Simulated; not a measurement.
# MgTe: where the heat goes in a short trajectory

Theory: DFT PBEsol, scalar-relativistic, plane waves, PAW. Settings: plane waves to 420 eV, k-mesh 2×2×2 (shifted by 0.5, 0.5, 0.5 steps), Fermi–Dirac smearing 0.16 eV. The mesh is coarse. No spin polarisation.

16 atoms start on the lattice sites below (V = 447.5 Å³, 1.06 times the source cell's; static pressure -3.54 GPa, largest force component 0.04 eV/Å) with velocities drawn for 1800 K; Langevin thermostat aiming at the same temperature, at which the real crystal may have melted, fixed cell, 43 steps of 6 fs.

```
Mg Te
1.0
    -2.14847    3.72127   -6.99670
    -2.14847    3.72127    6.99670
     8.59390    0.00000    0.00000
Mg Te
8 8
Direct
  0.75000 0.25000 0.00000
  0.25000 0.75000 0.00000
  0.75000 0.25000 0.50000
  0.25000 0.75000 0.50000
  0.00000 0.00000 0.00000
  0.50000 0.50000 0.00000
  0.00000 0.00000 0.50000
  0.50000 0.50000 0.50000
  0.20833 0.45833 0.16667
  0.70833 0.95833 0.16667
  0.20833 0.45833 0.66667
  0.70833 0.95833 0.66667
  0.79167 0.54167 0.33333
  0.29167 0.04167 0.33333
  0.79167 0.54167 0.83333
  0.29167 0.04167 0.83333
```

| t (fs) | T (K) | kinetic energy (meV/atom) | potential energy over the first frame (meV/atom) | P with the kinetic part (GPa) |
| --- | --- | --- | --- | --- |
| 0.0 | 1688 | 218.1 | 0.0 | -2.71 |
| 18.0 | 1208 | 156.2 | 18.7 | -2.59 |
| 36.0 | 1207 | 156.1 | 45.8 | -2.17 |
| 54.0 | 1646 | 212.8 | 54.1 | -1.83 |
| 72.0 | 1291 | 166.9 | 68.4 | -1.61 |
| 90.0 | 1696 | 219.2 | 88.7 | -0.88 |
| 108.0 | 2247 | 290.5 | 152.1 | 0.79 |
| 126.0 | 2130 | 275.3 | 157.9 | 0.79 |
| 144.0 | 1502 | 194.1 | 136.6 | 0.06 |
| 162.0 | 1643 | 212.4 | 152.3 | 0.49 |
| 180.0 | 1612 | 208.4 | 180.1 | 1.08 |
| 198.0 | 1793 | 231.7 | 207.4 | 1.88 |
| 216.0 | 2566 | 331.8 | 186.4 | 1.82 |
| 234.0 | 2515 | 325.1 | 189.9 | 1.45 |
| 252.0 | 1380 | 178.4 | 239.7 | 1.29 |

T counts 3N degrees of freedom. Means over every step of the second half, not only the rows shown: T = 1857 K, kinetic energy 240.0 meV/atom, potential energy 183.1 meV/atom, P = 1.12 GPa.

Does the potential energy follow equipartition for harmonic vibrations?

In a harmonic crystal each vibration holds as much potential as kinetic energy on average; T is counted on all 3N degrees of freedom here, and the thermostat also drives the centre of mass, which has no potential energy, so the share is (N − 1)/N of the kinetic energy, 225.0 meV/atom. The run has 183.1, a ratio of 0.81. That is near one, as for a crystal vibrating about its sites. The time step adds a little: a Verlet scheme lowers a mode's mean kinetic energy against its potential energy by the factor 1 − (ωΔt)²/4. So short a run gives a rough mean. Electronic entropy is part of the potential energy at this smearing.

Split the rise of pressure into the kinetic part and the rest. Can a thermal Grüneisen parameter be estimated?

The program counts the kinetic part as N k_B T/V = 0.92 GPa. The pressure lies 4.66 GPa over the static one in all, so the forces add 3.75 GPa. For a harmonic mode with ω ∝ V^(−γ) and an amplitude that scales with the cell, the forces add (2γ − 2/3)U/V, which needs no equipartition; when U equals the kinetic energy K, this and the kinetic part 2K/(3V) sum to the Mie–Grüneisen γE_th/V. With U = N × 183.1 meV, γ = 1/3 + V ΔP_forces/(2U) = 2.12, for harmonic vibrations a mean over the modes weighted by their potential energy, for uniform scaling of the cell (in a layered or otherwise anisotropic crystal this differs from γ under hydrostatic pressure). Most solids fall between 1 and 3, and tetrahedral, framework and layered ones often lower; anharmonic motion and pressure swings in a cell of 16 atoms make this value uncertain by tenths or more. The mean pressure differs by 0.9 GPa between the two halves of this window, worth 0.4 in γ, so slow motion isn't averaged out and the value is a rough guess.

Cost: 1 run of about 5.2 core-minutes (earlier runs that led there not counted), on AMD EPYC 9R45 (Zen 5) (shared hosts).